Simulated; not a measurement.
SnP: stable or not

It was relaxed at this level from a Materials Project cell.

Computed with an electronic-structure code, DFT PBE, scalar-relativistic, plane waves, PAW. Plane waves to 420 eV, an 18×18×18 mesh through Γ for the 2-atom cell and 0.10 eV Gaussian smearing; no spin polarisation.

```yaml
crystal:
  lattice:
    - [0.00000, 2.79657, 2.79657]
    - [2.79657, 0.00000, 2.79657]
    - [2.79657, 2.79657, 0.00000]
  atoms:
    - { symbol: Sn, position: [0.50000, 0.50000, 0.50000] }
    - { symbol: P, position: [0.00000, 0.00000, 0.00000] }
```

Energies over the elements count from the elements' standard structures at the same level, with no fitted energy shifts. The references include grey tin and black phosphorus.

Question: These tests were run: energy against the elements; phonons at Γ; elastic tensor. What do they show?

Answer:

| test | result |
| --- | --- |
| energy against the elements | −0.02 eV/atom |
| phonons at Γ | lowest optical mode 112 cm⁻¹ |
| elastic tensor | least eigenvalue 33 GPa |

It fails none of these tests outright. Competing phases weren't compared here. Phonons away from Γ weren't computed. Undecided within the accuracy: energy against the elements.

The k mesh leaves some 4 meV/atom of noise in the energy of each metallic cell. An odd number of electrons in the primitive cell allows no gap without spin; a larger cell or a magnetic state could open one. The cell is a metal run without spin; a magnetic state may lie lower. The reference form of P is held partly by dispersion forces, which this level lacks. The run for the phonons used an 18×18×18 k mesh and Fermi–Dirac smearing of 0.15 eV. The run for the elastic tensor used an 18×18×18 k mesh and Fermi–Dirac smearing of 0.15 eV.

Wall times, where recorded: PBE single point (2 atoms), 1.5 s; PBE cell relaxation (2 atoms), 35 s; PBE phonon run, 70 s; PBE elastic-constant run (2 atoms), 2.8 min. They ran on one thread of Intel Xeon at 2.7 GHz. Launch command: `dft run input.yaml --threads 1 --pin off --max-ram 2560MiB --backend cpu --events-out ev --progress --plain --runs-dir out`. Each time covers all that its run computed. The hosts were shared, and the program was a development build.
